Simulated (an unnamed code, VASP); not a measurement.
One calculation of Al2O3, two programs

```xyz
5
Lattice="3.0098 0.0246 0.0000 -1.4835 2.6104 -0.0109 0.0000 -0.0316 7.5671" Properties=species:S:1:pos:R:3 pbc="T T T"
Al    0.0000   -0.0228    5.4638
Al    0.0000   -0.0088    2.1033
O     0.0000   -0.0158    3.7835
O     1.5120    0.8613    6.0542
O     0.0142    1.7422    1.5020
```

Change from the starting cell: cell strained at random at fixed volume.

Alike in both runs: task single point; functional RPBE; k mesh 10 × 10 × 4; occupations gaussian, width 0.1 eV; no spin polarisation.

|  | VASP | unnamed code |
| --- | --- | --- |
| version | VASP 6.6.1 | unnamed code |
| potentials or method | VASP PAW PBE potentials, release 64 (Al, O) | unnamed-code PAW |
| plane-wave cutoff (eV) | 520 | 420 |
| valence electrons in the cell | 24 | 24 |

VASP gave:

```
gap on the k mesh at the Fermi level (eV)       : 2.40
least direct gap on the mesh (eV)               : 2.40
pressure (GPa)                                  : 2.7
largest component of the traceless stress (GPa) : 1.98
rms of the force components (eV/Å)              : 0.093
```

**Question.** Estimate the unnamed code's values.

**Answer.** gap on the k mesh at the Fermi level (eV): 2.41; least direct gap on the mesh (eV): 2.41; pressure (GPa): 3.1; largest component of the traceless stress (GPa): 1.96; rms of the force components (eV/Å): 0.097.

Atom by atom the forces differ by 0.012 eV/Å (rms over components).

Caveats: the PAW data sets were made with another functional, which shifts forces and pressure a little (VASP); the pressure holds a Pulay correction of +0.5 GPa for the finite cutoff (unnamed code); the PAW data sets come from PBE, with cores solved anew for the run's functional, which leaves a small shift of forces and pressure (unnamed code). A k mesh can miss the band edges.

Cost of the runs:

|  | VASP | unnamed code |
| --- | --- | --- |
| wall time | not given | 5.8 s |
| run on | 1 core | 2 threads |
| processor | Intel Xeon Platinum 8488C (Sapphire Rapids) | Intel Xeon at 2.7 GHz |
| launch command | `python run.py` | `dft run input.yaml --threads 2 --pin off --max-ram 5632MiB --backend cpu --events-out ev --progress --plain --runs-dir out` |

Each time is that of a single run on a host shared with other jobs, which can slow it. A run may also have computed things that aren't shown. The unnamed code was a development build. These times show the scale of the cost.
